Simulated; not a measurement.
## InBiO3, one structure, two calculations

Cell: a structure deposited in the COD, its atoms then relaxed with PBE in this cell.

Space group Pna2_1 (No. 33); a = 5.9546, b = 5.6018, c = 8.3863 Å.

| site | Wyckoff | site symmetry | x | y | z |
| --- | --- | --- | --- | --- | --- |
| In | 4a | 1 | 0.9978 | 0.4997 | 0.0167 |
| Bi | 4a | 1 | 0.0575 | 0.9987 | 0.7893 |
| O9 | 4a | 1 | 0.2088 | 0.1953 | 0.4358 |
| O13 | 4a | 1 | 0.3407 | 0.6563 | 0.5296 |
| O17 | 4a | 1 | 0.9514 | 0.3850 | 0.7582 |

One atom of each set is listed.

First run. Computed with an electronic-structure code: DFT, PBE, plane waves and PAW, scalar-relativistic, 420 eV cutoff, Γ-centred 4×4×3 k-points, Fermi–Dirac smearing 0.02 eV.

| site | V_zz (10²¹ V/m²) | η |
| --- | --- | --- |
| In | 2.98 | 0.07 |
| Bi | 16.05 | 0.69 |
| O9 | -3.59 | 0.70 |
| O13 | -5.67 | 0.30 |
| O17 | -4.16 | 0.72 |

Second run. The same atoms and settings, except that the functional is r2SCAN and the cutoff is 500 eV.

Q: Given the first result, estimate the second.

A: 

```csv
site,V_zz,η,change of V_zz
In,3.00,0.08,+0.02
Bi,17.53,0.82,+1.48
O9,-3.54,0.62,+0.05
O13,-5.76,0.20,-0.09
O17,-4.04,0.72,+0.12
```

The largest change of V_zz is on Bi, from 16.05 to 17.53. In per cent, |V_zz| changes by 0 on In, +9 on Bi, -3 to +2 on O (all sites that start above 0.5).

Spin–orbit coupling is left out, which by the program's warning shifts gradients at and beside heavy atoms such as Bi by some per cent, and by up to a factor of two. The database positions were far from equilibrium, so the relaxed structure may not be the compound's real one.
For the first run: At this cell the principal stresses reach 6 GPa in size with PBE, which can matter for small gradients.
For the second run: The largest force is 0.3 eV/Å, so the atoms aren't at the calculated equilibrium and relaxing them would move these values.

Of two timed runs behind this (inputs of 20 atoms), the shorter took 2.5 min of wall time and the longer 4.2 min, on one thread of Arm Neoverse V2. Launch command: `dft run input.yaml --threads 1 --pin off --max-ram 3072MiB --backend cpu --events-out ev --progress --plain --runs-dir out`. The hosts were shared, and the program was a development build.
